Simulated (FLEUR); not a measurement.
# Sn (Fd-3m) in FLEUR: notebook

Runs on Sn. Level: PBE. Tasks: equation of state.

All numbers are computed with FLEUR MaX-R8.1 (later development tree); they aren't measurements. Logs are shortened: lines on timing, memory, paths and dates and some standing lists are left out, and cuts for length are marked.

## 1. Starting point

It takes space group Fd-3m (No. 227, cubic). Conventional cell: a = 6.467 Å, b = 6.467 Å, c = 6.467 Å, α = 90.00°, β = 90.00°, γ = 90.00°. Sn (site symmetry -43m) has 4 Sn at 2.80 Å as nearest neighbours.

This isn't the form of Sn at room conditions, which is tetragonal (white tin).

## 2. Equation of state, PBE, 31.77 Å³/atom (volume scaled by 0.94)

The input, inp.xml:

```xml
<?xml version="1.0" encoding="UTF-8" standalone="no"?>
<fleurInput fleurInputVersion="0.39">
   <comment>
      Sn                                                                                                  
   </comment>
   <calculationSetup>
      <cutoffs Kmax="4.12" Gmax="12.8" GmaxXC="12.8" numbands="0"/>
      <scfLoop itmax="60" minDistance="0.00001" maxIterBroyd="15" imix="Anderson" alpha="0.05" precondParam="0.0" spinf="2.0" sdNocoIR="T"/>
      <coreElectrons ctail="T" frcor="F" kcrel="0" coretail_lmax="0"/>
      <xcFunctional name="pbe" relativisticCorrections="F"/>
      <magnetism jspins="1"/>
      <soc l_soc="F" theta="0.0" phi="0.0" spav="F"/>
      <expertModes spex="0" secvar="F"/>
      <geometryOptimization l_f="F" forcealpha="1.0" forcemix="BFGS" epsdisp="0.00001" epsforce="0.00001"/>
      <ldaU l_linMix="F" mixParam="0.05" spinf="1.0"/>
   </calculationSetup>
   <cell>
      <bzIntegration valenceElectrons="44.0" mode="hist" fermiSmearingEnergy="0.00183747">
         <kPointListSelection listName="default-1"/>
         <!-- k-points included here -->
         <xi:include xmlns:xi="http://www.w3.org/2001/XInclude" href="kpts.xml"> </xi:include>
      </bzIntegration>
      <!-- symmetry operations included here -->
      <xi:include xmlns:xi="http://www.w3.org/2001/XInclude" href="sym.xml"> </xi:include>
      <bulkLattice scale="0.9795861087">
         <bravaisMatrix>
            <row-1>    0.0000000000000000     6.1101323589473129     6.1101323589473129</row-1>
            <row-2>    6.1101323589473129     0.0000000000000000     6.1101323589473129</row-2>
            <row-3>    6.1101323589473129     6.1101323589473129     0.0000000000000000</row-3>
         </bravaisMatrix>
      </bulkLattice>
   </cell>
   <atomSpecies>
      <species name="Tin (Sn)" element="Sn" atomicNumber="50">
         <mtSphere radius="2.38" gridPoints="811" logIncrement="0.016"/>
         <atomicCutoffs lmax="10" lnonsphr="10"/>
         <electronConfig flipSpins="F">
            <coreConfig>(1s1/2) (2s1/2) (2p1/2) (2p3/2) (3s1/2) (3p1/2) (3p3/2) (3d3/2) (3d5/2)</coreConfig>
            <valenceConfig>(4s1/2) (4p1/2) (4p3/2) (5s1/2) (4d3/2) (4d5/2) (5p1/2) (5p3/2)</valenceConfig>
            <stateOccupation state="(5p1/2)" spinUp="0.333333" spinDown="0.333333"/>
            <stateOccupation state="(5p3/2)" spinUp="0.666667" spinDown="0.666667"/>
         </electronConfig>
         <energyParameters s="5" p="5" d="4" f="4"/>
         <lo type="SCLO" l="0" n="4" eDeriv="0"/>
         <lo type="SCLO" l="1" n="4" eDeriv="0"/>
         <lo type="SCLO" l="1" n="4" eDeriv="1"/>
         <lo type="SCLO" l="2" n="4" eDeriv="2"/>
         <lo type="SCLO" l="3" n="4" eDeriv="2"/>
      </species>
   </atomSpecies>
   <atomGroups>
      <atomGroup species="Tin (Sn)">
         <relPos label="                   1">-3.000/8.000 -3.000/8.000 -3.000/8.000</relPos>
         <relPos label="                   2">3.000/8.000 3.000/8.000 3.000/8.000</relPos>
         <force calculate="T" relaxXYZ="TTT"/>
      </atomGroup>
   </atomGroups>
   <output dos="F" band="F" slice="F">
      <checks vchk="F" cdinf="F"/>
      <bandDOS minEnergy="-.5*Htr" maxEnergy="0.5*Htr" sigma="0.015" storeEVData="T"/>
      <vacuumDOS vacdos="F" integ="F" star="F" nstars="0" locx1="0.0" locy1="0.0" locx2="0.0" locy2="0.0" nstm="0" tworkf="0.0"/>
      <unfoldingBand unfoldBand="F" supercellX="1" supercellY="1" supercellZ="1"/>
      <plotting iplot="0" polar="F">
         <plot TwoD="T" vec1="  1.0  0.0  0.0" vec2="  0.0  1.0  0.0" vec3="  0.0  0.0  1.0" zero="  0.0  0.0  0.0" file="plot"/>
      </plotting>
      <chargeDensitySlicing numkpt="0" minEigenval="0.0" maxEigenval="0.0" nnne="0" pallst="F"/>
      <specialOutput eonly="F"/>
      <moessbauerParams electricFieldGradient="T" isomerShift="T" coreHyperfine="T" valenceHyperfine="T"/>
      <magneticCircularDichroism mcd="F" energyLo="-10.0" energyUp="0.0"/>
   </output>
  <!-- We include the file relax.xml here to enable relaxations (see documentation) -->
  <xi:include xmlns:xi="http://www.w3.org/2001/XInclude" href="relax.xml"> <xi:fallback/> </xi:include>
</fleurInput>
```

Potentials or basis: all-electron, FLAPW.

Run with:

```console
inpgen -f crystal.txt -profile fastHighL
# inp.xml edited to the form shown
fleur_MPI
```

Log:

```text
Welcome to FLEUR        (www.flapw.de)
      MaX-Release 8.1          (www.max-centre.eu)

 ========== k-point set info ==========
 Selected k-point list: default-1
 k-point list type: mesh
 7 x 7 x 7
 Number of k points: 20

 ------------Calculation Setup---------------------------
 Number of MPI-tasks      :            1
 Number of PE/node        :            1
 Number of OMP-threads    :            1
 Most efficient MPI parallelization for:
           1           2           4           5          10          20
 Additional eigenvalue parallelization possible
 Number of basis functions:          601
 Approximate size of matrices (H+S) per k-point:         0.005 GB
 --------------------------------------------------------
 Iteration:     1   Distance:       5.48088238 me/bohr^3
 Iteration:     2   Distance:       5.15491809 me/bohr^3
 Iteration:     3   Distance:       1.60035017 me/bohr^3
 Iteration:     4   Distance:       0.22440428 me/bohr^3
 Iteration:     5   Distance:       0.20209322 me/bohr^3
 Iteration:     6   Distance:       0.02581128 me/bohr^3
 Iteration:     7   Distance:       0.01846152 me/bohr^3
 Iteration:     8   Distance:       0.00598744 me/bohr^3
 Iteration:     9   Distance:       0.00069566 me/bohr^3
 Iteration:    10   Distance:       0.00062889 me/bohr^3
 Iteration:    11   Distance:       0.00004789 me/bohr^3
 Iteration:    12   Distance:       0.00001242 me/bohr^3
 Iteration:    13   Distance:       0.00000350 me/bohr^3

 ********************************************************************
 Run finished successfully
 Stop message:
   all done
 ********************************************************************
```

out.xml (last iteration):

```text
<iteration numberForCurrentRun="   13" overallNumber="   13">
         <energyParameters units="Htr">
            <atomicEP atomType="1" spin="1" branch="5s" branchLowest="-4.53" branchHighest="1.04" value="-0.1104985701"/>
            <atomicEP atomType="1" spin="1" branch="5p" branchLowest="-2.90" branchHighest="1.77" value="0.0800078367"/>
            <atomicEP atomType="1" spin="1" branch="4d" branchLowest="-16.99" branchHighest="-0.49" value="-0.5480053472"/>
            <atomicEP atomType="1" spin="1" branch="4f" branchLowest="-9.99" branchHighest="1.95" value="0.4136166737"/>
            <loAtomicEP atomType="1" spin="1" branch="4s" branchLowest="-30.65" branchHighest="-4.53" value="-4.5288180188"/>
            <loAtomicEP atomType="1" spin="1" branch="4p" branchLowest="-25.26" branchHighest="-2.90" value="-2.9121152742"/>
            <loAtomicEP atomType="1" spin="1" branch="4p" branchLowest="-25.26" branchHighest="-2.90" value="-2.9121152742"/>
            <loAtomicEP atomType="1" spin="1" branch="4d" branchLowest="-16.99" branchHighest="-0.49" value="-0.5606300652"/>
            <loAtomicEP atomType="1" spin="1" branch="4f" branchLowest="-9.99" branchHighest="1.95" value="0.4136191281"/>
         </energyParameters>
         <eigenvalues>
            <eigenvaluesAt spin="1" ikpt="1" k_x="0.00000000" k_y="0.00000000" k_z="0.00000000">
                      -4.5288952961       -4.5287282806       -2.9039911658       -2.9039911658       -2.9039911658
                      -2.9032655717       -2.9032655717       -2.9032655717       -0.5705012192       -0.5705012192
                      -0.5705012192       -0.5679177366       -0.5679177366       -0.5541472164       -0.5541472164
                      -0.5541472164       -0.5534624357       -0.5534624357       -0.1761485474        0.2281439977
                       0.2355573109        0.2355573109        0.2355573109        0.3118113911        0.3118113911
                       0.3118113911        0.4186711457        0.5313564670        0.5313564670        0.5394837626
                       0.5394837626        0.5394837626        0.6387913336        0.8929113682
            </eigenvaluesAt>
            <eigenvaluesAt spin="1" ikpt="2" k_x="0.00000000" k_y="0.00000000" k_z="0.14285714">
                      -4.5288890782       -4.5287343527       -2.9039997792       -2.9039997792       -2.9039747268
                      -2.9032790525       -2.9032555761       -2.9032555761       -0.5710855006       -0.5710855006
                      -0.5702823801       -0.5670468991       -0.5670468991       -0.5551518941       -0.5551518941
                      -0.5544078599       -0.5525883650       -0.5525883650       -0.1683489560        0.1454007392
                       0.2210807012        0.2210807012        0.2618257052        0.3299798042        0.3299798042
                       0.3516411561        0.4544030980        0.4916438385        0.4916438385        0.5209919417
                       0.6057179651        0.6057179651        0.6886001296        0.8409183681
            </eigenvaluesAt>
            <eigenvaluesAt spin="1" ikpt="3" k_x="0.00000000" k_y="0.00000000" k_z="0.28571429">
                      -4.5288732313       -4.5287503237       -2.9040193891       -2.9040193891       -2.9039391110
                      -2.9033157477       -2.9032355656       -2.9032355656       -0.5717638571       -0.5717638571
                      -0.5698079410       -0.5658460868       -0.5658460868       -0.5561457890       -0.5561457890
                      -0.5550409885       -0.5518665351       -0.5518665351       -0.1460742323        0.0616651738
                       0.2003499564        0.2003499564        0.2482800366        0.3502503805        0.3502503805
                       0.4288882932        0.4603589531        0.4932011312        0.4932011312        0.5820363599
                       0.6938537653        0.6938537653        0.7401350931        0.7401350931
            </eigenvaluesAt>
            <eigenvaluesAt spin="1" ikpt="4" k_x="0.00000000" k_y="0.00000000" k_z="0.42857143">
                      -4.5288565339       -4.5287670346       -2.9040338445       -2.9040338445       -2.9039071033
                      -2.9033478283       -2.9032202674       -2.9032202674       -0.5720513671       -0.5720513671
                      -0.5694025474       -0.5652504569       -0.5652504569       -0.5565483720       -0.5565483720
                      -0.5555678568       -0.5515600215       -0.5515600215       -0.1172133969        0.0005523956
                       0.1884527831        0.1884527831        0.2389868022        0.3523619739        0.3523619739
                       0.4394874923        0.5226394531        0.5429266376        0.5429266376        0.6174083615
                       0.6450400460        0.6450400460        0.7540539995        0.7925638284
            </eigenvaluesAt>
         </eigenvalues>
         <bandgap value="0.0000000000" units="eV"/>
         <sumValenceSingleParticleEnergies value="-63.7774574975" units="Htr"/>
         <FermiEnergy value="0.2349155857" units="Htr"/>
         <valenceDensity>
            <mtCharges spin="1">
               <mtCharge atomType="1" total="19.7025920" s="2.9360583" p="6.9048163" d="9.8517712" f="0.0080080"/>
            </mtCharges>
            <spinDependentCharge spin="1" total="44.0000000" interstitial="4.5948160" mtSpheres="39.4051840"/>
            <totalCharge value="44.0000000000"/>
         </valenceDensity>
         <coreStates atomType="     1" atomicNumber=" 50" spin="1" kinEnergy="   6224.1184435701" eigValSum="  -3699.3073390254" lostElectrons=" 0.000000">
            <state n="1" l="0" j="0.5" energy="-1065.1792667690" weight="1.0000000000"/>
            <state n="2" l="0" j="0.5" energy="-160.4284459106" weight="1.0000000000"/>
            <state n="2" l="1" j="0.5" energy="-149.8241946153" weight="1.0000000000"/>
            <state n="2" l="1" j="1.5" energy="-141.3480538169" weight="2.0000000000"/>
            <state n="3" l="0" j="0.5" energy="-30.6461915696" weight="1.0000000000"/>
            <state n="3" l="1" j="0.5" energy="-26.3395128811" weight="1.0000000000"/>
            <state n="3" l="1" j="1.5" energy="-24.7916723136" weight="2.0000000000"/>
            <state n="3" l="2" j="1.5" energy="-17.1830196583" weight="2.0000000000"/>
            <state n="3" l="2" j="2.5" energy="-16.8635220631" weight="3.0000000000"/>
         </coreStates>
         <allElectronCharges>
            <spinDependentCharge spin="1" total="100.0000000" interstitial="4.5948160" mtSpheres="95.4051840"/>
            <totalCharge value="99.9999999993"/>
         </allElectronCharges>
         <moessbauerParams unitsHFF="kG" unitsIS="e/bohr^3" unitsEFG="Htr/bohr^2">
            <coreIsomerShift atomType="1" isTotal="193625.72488">
               <shell n="1" l="0" isomerShift="169345.62135"/>
               <shell n="2" l="0" isomerShift="19846.73342"/>
               <shell n="2" l="1" isomerShift="477.90076"/>
               <shell n="3" l="0" isomerShift="3855.23492"/>
               <shell n="3" l="1" isomerShift="100.23441"/>
               <shell n="3" l="2" isomerShift="0.00002"/>
            </coreIsomerShift>
            <isomerShift atomType="1" nucleusRadius="0.0001161" averageDensity="194466.59931"/>
            <electricFieldGradient atomType="1" VXX="0.00000" VYY="0.00000" VZZ="0.00000" asymParam="0.00000">
            </electricFieldGradient>
         </moessbauerParams>
         <totalEnergy                                    value="   -12358.1659703121" units="Htr">
            <sumOfEigenvalues                            value="    -7462.3921355482">
               <coreElectrons value="-7398.6146780508"/>
               <valenceElectrons value="-63.7774574975"/>
            </sumOfEigenvalues>
            <densityCoulombPotentialIntegral value="-20041.7862444835"/>
            <densityEffectivePotentialIntegral value="-20473.4698564766"/>
            <chargeDenXCDenIntegral value="-330.7865335995"/>
            <FockExchangeEnergyValence value="0.0000000000"/>
            <FockExchangeEnergyCore value="0.0000000000"/>
            <atomTypeDependentContributions atomType="1">
               <electronNucleiInteractionDifferentMTs value="14964.7102716632"/>
               <MadelungTerm value="-52.8537637359"/>
            </atomTypeDependentContributions>
            <tkbTimesEntropy value="0.0000518575"/>
            <freeEnergy value="-12358.1660221695"/>
            <extrapolationTo0K value="-12358.1659962408"/>
         </totalEnergy>
         <densityConvergence units="me/bohr^3">
            <chargeDensity spin="1" distance="0.0000035005"/>
         </densityConvergence>
      </iteration>
```

Wall time 38 s (1 thread of Arm Neoverse V1, shared host); peak memory 0.07 GiB.

What came out:

- Free energy: -336282.8289 eV
- Band gap on the k mesh: none (metal or under the smearing width)
- Valence electrons inside the program's atomic spheres: Sn 19.70 (radii Sn 2.38 bohr)

## 3. Equation of state, PBE, 32.45 Å³/atom (volume scaled by 0.96)

Changes to inp.xml since step 2:

```diff
@@ -24,3 +24,3 @@
       <xi:include xmlns:xi="http://www.w3.org/2001/XInclude" href="sym.xml"> </xi:include>
-      <bulkLattice scale="0.9795861087">
+      <bulkLattice scale="0.9864848297">
          <bravaisMatrix>
```

Potentials or basis: all-electron, FLAPW.

Run with:

```console
inpgen -f crystal.txt -profile fastHighL
# inp.xml edited to the form shown
fleur_MPI
```

It took 36 s on 1 thread of Arm Neoverse V1, shared host; peak memory 0.07 GiB.

The run converged. Its results:

```
Free energy                                           : -336282.8875 eV
Band gap on the k mesh                                : none (metal or under the smearing width)
Valence electrons inside the program's atomic spheres : Sn 19.69 (radii Sn 2.38 bohr)
```

## 4. Equation of state, PBE, 33.80 Å³/atom

Changes to inp.xml since step 3:

```diff
@@ -24,3 +24,3 @@
       <xi:include xmlns:xi="http://www.w3.org/2001/XInclude" href="sym.xml"> </xi:include>
-      <bulkLattice scale="0.9864848297">
+      <bulkLattice scale="1.0000000000">
          <bravaisMatrix>
```

Run with:

```console
inpgen -f crystal.txt -profile fastHighL
# inp.xml edited to the form shown
fleur_MPI
```

Run time: 39 s. Hardware: 1 thread of Arm Neoverse V1, shared host; peak memory 0.07 GiB.

Results (log left out):

```yaml
Free_energy: -336282.9711 eV
Band_gap_on_the_k_mesh: none (metal or under the smearing width)
Valence_electrons_inside_the_program's_atomic_spheres: Sn 19.66 (radii Sn 2.38 bohr)
```

## 5. Equation of state, PBE, 35.16 Å³/atom (volume scaled by 1.04)

Changes to inp.xml since step 4:

```diff
@@ -24,3 +24,3 @@
       <xi:include xmlns:xi="http://www.w3.org/2001/XInclude" href="sym.xml"> </xi:include>
-      <bulkLattice scale="1.0000000000">
+      <bulkLattice scale="1.0131594038">
          <bravaisMatrix>
```

Run with:

```console
inpgen -f crystal.txt -profile fastHighL
# inp.xml edited to the form shown
fleur_MPI
```

Wall time 41 s (1 thread of Arm Neoverse V1, shared host); peak memory 0.07 GiB.

It converged, with:

- Free energy: -336283.0189 eV
- Band gap on the k mesh: none (metal or under the smearing width)
- Valence electrons inside the program's atomic spheres: Sn 19.63 (radii Sn 2.38 bohr)

## 6. Equation of state, PBE, 35.83 Å³/atom (volume scaled by 1.06)

Changes to inp.xml since step 5:

```diff
@@ -24,3 +24,3 @@
       <xi:include xmlns:xi="http://www.w3.org/2001/XInclude" href="sym.xml"> </xi:include>
-      <bulkLattice scale="1.0131594038">
+      <bulkLattice scale="1.0196128224">
          <bravaisMatrix>
```

Potentials or basis: all-electron, FLAPW.

Run with:

```console
inpgen -f crystal.txt -profile fastHighL
# inp.xml edited to the form shown
fleur_MPI
```

It took 42 s on 1 thread of Arm Neoverse V1, shared host; peak memory 0.07 GiB.

The run converged. Its results:

```yaml
Free_energy: -336283.0311 eV
Band_gap_on_the_k_mesh: none (metal or under the smearing width)
Valence_electrons_inside_the_program's_atomic_spheres: Sn 19.62 (radii Sn 2.38 bohr)
```

## 7. Equation of state, PBE

This step only gathers the single runs of the series.

Results:

| Item | Value |
| --- | --- |
| Equilibrium volume | 36.87 Å³/atom (rough: see the caveat) |
| Bulk modulus | 35 GPa (rough) |

Energy against volume, from the lowest point:
```tsv
volume (Å³/atom)	energy (meV/atom)
31.775	101.11
32.451	71.81
33.803	30.02
35.155	6.12
35.831	0.00
```

Caveat: the minimum lies near or beyond the end of the volumes run.
